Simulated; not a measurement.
Clean, relaxed (111) surface of CaF$_{2}$, space group Fm-3m (No. 225) (top face towards +c; held atoms: 1, 2, 3, 4, 5, 6, 7, 8, 9, 10, 11, 12, 13, 14, 15, 16):

```xyz
36
Lattice="7.7348 0.0000 0.0000 -3.8674 6.6985 0.0000 0.0000 0.0000 23.8943" Properties=species:S:1:pos:R:3 pbc="T T T"
F     1.9337    3.3493    8.0000
F     3.8674    0.0000    8.0000
F    -1.9337    3.3493    8.0000
F     0.0000    0.0000    8.0000
Ca    1.9337    1.1164    8.7894
Ca    0.0000    4.4657    8.7894
Ca    5.8011    1.1164    8.7894
Ca    3.8674    4.4657    8.7894
F     3.8674    2.2328    9.5789
F     1.9337    5.5821    9.5789
F     0.0000    2.2328    9.5789
F    -1.9337    5.5821    9.5789
F     3.8674    4.4657   11.1577
F     5.8011    1.1164   11.1577
F     0.0000    4.4657   11.1577
F     1.9337    1.1164   11.1577
Ca    3.8674    2.2328   11.9488
Ca    1.9337    5.5821   11.9488
Ca    0.0000    2.2328   11.9488
Ca   -1.9337    5.5821   11.9488
F    -1.9337    3.3493   12.7481
F     0.0000    0.0000   12.7481
F     1.9337    3.3493   12.7481
F     3.8674    0.0000   12.7481
F    -1.9337    5.5821   14.3100
F     0.0000    2.2328   14.3100
F     1.9337    5.5821   14.3100
F     3.8674    2.2328   14.3100
Ca   -1.9337    3.3493   15.1095
Ca    0.0000    0.0000   15.1095
Ca    1.9337    3.3493   15.1095
Ca    3.8674    0.0000   15.1095
F     0.0000    4.4657   15.9291
F     1.9337    1.1164   15.9291
F     3.8674    4.4657   15.9291
F     5.8011    1.1164   15.9291
```

Level of theory: DFT PBE+D3(BJ), scalar-relativistic, plane waves, PAW. Cutoff 420 eV; k points 3×3×1 on the computed 41-atom cell (Γ-centred); Gaussian smearing, width 0.05 eV; no spin polarisation. The cell repeats along c with a dipole correction in the vacuum.

CH4 is put on the top face, one molecule per 51.8 Å², and relaxed from 2 starts; the cell is lengthened along c to keep the vacuum. E_ads is per molecule, from the clean relaxed slab and the free relaxed molecule; negative means bound; no zero-point or thermal terms, forces under 0.04 eV/Å, and the free molecule is spin-polarised where open-shell. Heights count from the highest slab atom. Δp counts per cell along +c.

```tsv
start	E_ads (eV)	molecule	lowest atom's height (Å)	shortest contact	Δp (e·Å)
random tilt, lowest atom H over a top Ca site	-0.18	whole	2.23	H–F 2.54 Å	+0.025
upright, lowest atom H over a top F site	-0.17	whole	2.24	H–F 2.56 Å	+0.003
```

Each end is the local minimum that its start leads to.

Wall-clock times, where recorded: PBE+D3(BJ) cell relaxation (3 atoms), 1.7 s; PBE+D3(BJ) single point (3 runs, 5 to 41 atoms), 3 to 60 s each; PBE+D3(BJ) relaxation (3 runs, 36 to 41 atoms), 67 s to 16 min each. They ran on 4 threads of Arm Neoverse V2. Launch command: `dft run input.yaml --threads 4 --pin off --max-ram 10240MiB --backend cpu --events-out ev --progress --plain --runs-dir out`. The times give a sense of scale, and aren't a controlled comparison. The hosts were shared, and the program was a development build.
